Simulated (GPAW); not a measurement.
# WC (Qusongite) (P-6m2) in GPAW: further runs, part 2 of 2

GPAW 26.7.0.

### 3 Relaxation of cell and atoms, r2SCAN

File run.py:

```python
from ase import Atoms
from ase.filters import FrechetCellFilter
from ase.io import write
from ase.optimize import LBFGS
from gpaw import GPAW, PW

atoms = Atoms(['W', 'C'],
              cell=[[2.9065, 0.0, 0.0],
                    [-1.45325, 2.5171028361, 0.0],
                    [0.0, 0.0, 2.8366]],
              scaled_positions=[[0.0, 0.0, 0.0],
                                [0.6666666667, 0.3333333333, 0.5]],
              pbc=True)

calc = GPAW(mode=PW(800),
            xc='MGGA_X_R2SCAN+MGGA_C_R2SCAN',
            kpts={'size': (7, 7, 7), 'gamma': True},
            occupations={'name': 'fermi-dirac', 'width': 0.05},
            nbands=19,
            convergence={'density': 1e-06, 'energy': 1e-06, 'eigenstates': 1e-10},
            maxiter=150,
            txt='gpaw.txt')
atoms.calc = calc
opt = LBFGS(FrechetCellFilter(atoms), trajectory='relax.traj', logfile='-')
done = opt.run(fmax=0.05, steps=40)
calc.write('gs.gpw')
write('result.traj', atoms)
print('Converged:', done)
print('Cell:', atoms.cell.cellpar().round(4))
print('Volume:', round(atoms.get_volume(), 4))
print(atoms.get_scaled_positions().round(5))
```

Potentials or basis: GPAW PAW data sets (gpaw-data 1.2.1), pw.

Started as:

```bash
> OMP_NUM_THREADS=1 python run.py
```

gpaw.txt:

```text
__  _  _
 | _ |_)|_||  |
 |__||  | ||/\| - 26.7.0

Input parameters:
  mode=PW(ecut=800.0),
  convergence={'density': 1e-06, 'energy': 1e-06, 'eigenstates': 1e-10},
  kpts=MonkhorstPack(size=(7, 7, 7), gamma=True),
  maxiter=150,
  nbands=19,
  occupations=Occupations(name='fermi-dirac', width=0.05),
  xc=XC(name='MGGA_X_R2SCAN+MGGA_C_R2SCAN')

Diagonalizing LCAO Hamiltonian
Converting LCAO to pw mode

           C

       W

Atoms  # Å, Bohr magnetons
|   | symbol |        x |        y |        z |    initial magnetic moments |
|---|--------|----------|----------|----------|-----------------------------|
| 0 |      W | 0.000000 | 0.000000 | 0.000000 | ( 0.0000,  0.0000,  0.0000) |
| 1 |      C | 1.453250 | 0.839034 | 1.418300 | ( 0.0000,  0.0000,  0.0000) |

Unit cell  # Å
| periodic |         x |        y |        z |  lengths |     angles |
|----------|-----------|----------|----------|----------|------------|
|      yes |  2.906500 | 0.000000 | 0.000000 | 2.906500 |  90.000000 |
|      yes | -1.453250 | 2.517103 | 0.000000 | 2.906500 |  90.000000 |
|      yes |  0.000000 | 0.000000 | 2.836600 | 2.836600 | 120.000000 |

Number of symmetries: 12
Symmetry operations  # r_c * U_cc + t_c -> r_c
|    | kind |            matrix            |
|----|------|------------------------------|
|  0 |  σ   |  1, 1, 0,  0,-1, 0,  0, 0, 1 |
|  1 |  C2  |  1, 1, 0,  0,-1, 0,  0, 0,-1 |
|  2 |  E   |  1, 0, 0,  0, 1, 0,  0, 0, 1 |
|  3 |  σ   |  1, 0, 0,  0, 1, 0,  0, 0,-1 |
|  4 |  C3  |  0, 1, 0, -1,-1, 0,  0, 0, 1 |
|  5 |  S3  |  0, 1, 0, -1,-1, 0,  0, 0,-1 |
|  6 |  σ   |  0,-1, 0, -1, 0, 0,  0, 0, 1 |
|  7 |  C2  |  0,-1, 0, -1, 0, 0,  0, 0,-1 |
|  8 |  σ   | -1, 0, 0,  1, 1, 0,  0, 0, 1 |
|  9 |  C2  | -1, 0, 0,  1, 1, 0,  0, 0,-1 |
| 10 |  C3  | -1,-1, 0,  1, 0, 0,  0, 0, 1 |
| 11 |  S3  | -1,-1, 0,  1, 0, 0,  0, 0,-1 |
[... 188 lines left out ...]
No gap
No difference between direct/indirect transitions

Stress tensor  # eV/Ang^3
|         x |         y |        z |
|-----------|-----------|----------|
| -0.012041 |  0.000000 | 0.000000 |
|  0.000000 | -0.012041 | 0.000000 |
|  0.000000 |  0.000000 | 0.000057 |

Forces  # eV/Ang
|       x |        y |       z |
|---------|----------|---------|
| 0.00000 | -0.00000 | 0.00000 |  # W    0
| 0.00000 |  0.00000 | 0.00000 |  # C    1

Interpolating wave functions to new cell

           C

       W

Atoms  # Å, Bohr magnetons
|   | symbol |        x |         y |        z |    initial magnetic moments |
|---|--------|----------|-----------|----------|-----------------------------|
| 0 |      W | 0.000000 | -0.000000 | 0.000000 | ( 0.0000,  0.0000,  0.0000) |
| 1 |      C | 1.454548 |  0.839783 | 1.418294 | ( 0.0000,  0.0000,  0.0000) |

Unit cell  # Å
| periodic |         x |         y |        z |  lengths |     angles |
|----------|-----------|-----------|----------|----------|------------|
|      yes |  2.909095 | -0.000000 | 0.000000 | 2.909095 |  90.000000 |
|      yes | -1.454548 |  2.519350 | 0.000000 | 2.909095 |  90.000000 |
|      yes |  0.000000 |  0.000000 | 2.836588 | 2.836588 | 120.000000 |

Number of symmetries: 12
Symmetry operations  # r_c * U_cc + t_c -> r_c
|    | kind |            matrix            |
|----|------|------------------------------|
|  0 |  σ   |  1, 1, 0,  0,-1, 0,  0, 0, 1 |
|  1 |  C2  |  1, 1, 0,  0,-1, 0,  0, 0,-1 |
|  2 |  E   |  1, 0, 0,  0, 1, 0,  0, 0, 1 |
|  3 |  σ   |  1, 0, 0,  0, 1, 0,  0, 0,-1 |
|  4 |  C3  |  0, 1, 0, -1,-1, 0,  0, 0, 1 |
|  5 |  S3  |  0, 1, 0, -1,-1, 0,  0, 0,-1 |
|  6 |  σ   |  0,-1, 0, -1, 0, 0,  0, 0, 1 |
|  7 |  C2  |  0,-1, 0, -1, 0, 0,  0, 0,-1 |
|  8 |  σ   | -1, 0, 0,  1, 1, 0,  0, 0, 1 |
|  9 |  C2  | -1, 0, 0,  1, 1, 0,  0, 0,-1 |
| 10 |  C3  | -1,-1, 0,  1, 0, 0,  0, 0, 1 |
| 11 |  S3  | -1,-1, 0,  1, 0, 0,  0, 0,-1 |
[... 190 lines left out ...]
No gap
No difference between direct/indirect transitions

Stress tensor  # eV/Ang^3
|         x |         y |        z |
|-----------|-----------|----------|
| -0.006585 |  0.000000 | 0.000000 |
|  0.000000 | -0.006585 | 0.000000 |
|  0.000000 |  0.000000 | 0.001982 |

Forces  # eV/Ang
|       x |       y |       z |
|---------|---------|---------|
| 0.00000 | 0.00000 | 0.00000 |  # W    0
| 0.00000 | 0.00000 | 0.00000 |  # C    1

Interpolating wave functions to new cell

           C

       W

Atoms  # Å, Bohr magnetons
|   | symbol |        x |         y |        z |    initial magnetic moments |
|---|--------|----------|-----------|----------|-----------------------------|
| 0 |      W | 0.000000 | -0.000000 | 0.000000 | ( 0.0000,  0.0000,  0.0000) |
| 1 |      C | 1.456206 |  0.840741 | 1.417832 | ( 0.0000,  0.0000,  0.0000) |

Unit cell  # Å
| periodic |         x |         y |        z |  lengths |     angles |
|----------|-----------|-----------|----------|----------|------------|
|      yes |  2.912413 | -0.000000 | 0.000000 | 2.912413 |  90.000000 |
|      yes | -1.456206 |  2.522223 | 0.000000 | 2.912413 |  90.000000 |
|      yes |  0.000000 |  0.000000 | 2.835663 | 2.835663 | 120.000000 |

Number of symmetries: 12
Symmetry operations  # r_c * U_cc + t_c -> r_c
|    | kind |            matrix            |
|----|------|------------------------------|
|  0 |  σ   |  1, 1, 0,  0,-1, 0,  0, 0, 1 |
|  1 |  C2  |  1, 1, 0,  0,-1, 0,  0, 0,-1 |
|  2 |  E   |  1, 0, 0,  0, 1, 0,  0, 0, 1 |
|  3 |  σ   |  1, 0, 0,  0, 1, 0,  0, 0,-1 |
|  4 |  C3  |  0, 1, 0, -1,-1, 0,  0, 0, 1 |
|  5 |  S3  |  0, 1, 0, -1,-1, 0,  0, 0,-1 |
|  6 |  σ   |  0,-1, 0, -1, 0, 0,  0, 0, 1 |
|  7 |  C2  |  0,-1, 0, -1, 0, 0,  0, 0,-1 |
|  8 |  σ   | -1, 0, 0,  1, 1, 0,  0, 0, 1 |
|  9 |  C2  | -1, 0, 0,  1, 1, 0,  0, 0,-1 |
| 10 |  C3  | -1,-1, 0,  1, 0, 0,  0, 0, 1 |
| 11 |  S3  | -1,-1, 0,  1, 0, 0,  0, 0,-1 |
[... 192 lines left out ...]
No gap
No difference between direct/indirect transitions

Stress tensor  # eV/Ang^3
|         x |         y |        z |
|-----------|-----------|----------|
| -0.000030 |  0.000000 | 0.000000 |
|  0.000000 | -0.000030 | 0.000000 |
|  0.000000 |  0.000000 | 0.002462 |

Forces  # eV/Ang
|        x |        y |       z |
|----------|----------|---------|
|  0.00000 | -0.00000 | 0.00000 |  # W    0
| -0.00000 |  0.00000 | 0.00000 |  # C    1

# Writing to gs.gpw (mode='')
```

What came out:

```
Free energy                            : -35.6656 eV
Relaxed volume                         : 10.42 Å³/atom
Relaxed cell                           : a = 2.912 Å, b = 2.912 Å, c = 2.836 Å, α = 90.00°, β = 90.00°, γ = 120.00°
Space group after relaxing (to 0.05 Å) : P-6m2 (No. 187)
Energy gained by relaxing              : 0.3 meV/atom
Ionic steps                            : 3
Pressure after relaxing                : -0.1 GPa
Band gap on the k mesh                 : none (metal or under the smearing width)
```

The path:
| step | energy change (eV) | largest force (eV/Å) | pressure (GPa) | volume (Å³) |
| --- | --- | --- | --- | --- |
| 1 | 0.0000 | 0.0000 | 1.28 | 20.75 |
| 2 | -0.0004 | 0.0000 | 0.60 | 20.79 |
| 3 | -0.0006 | 0.0000 | -0.13 | 20.83 |

Final structure:
```
W C
1.0
     2.91241    0.00000    0.00000
    -1.45621    2.52222    0.00000
     0.00000    0.00000    2.83566
W C
1 1
Direct
  0.00000 0.00000 0.00000
  0.66667 0.33333 0.50000
```

Caveat: the real-space grid changes only in steps as the cell moves; the PAW data sets were made with another functional, which shifts forces and pressure a little.
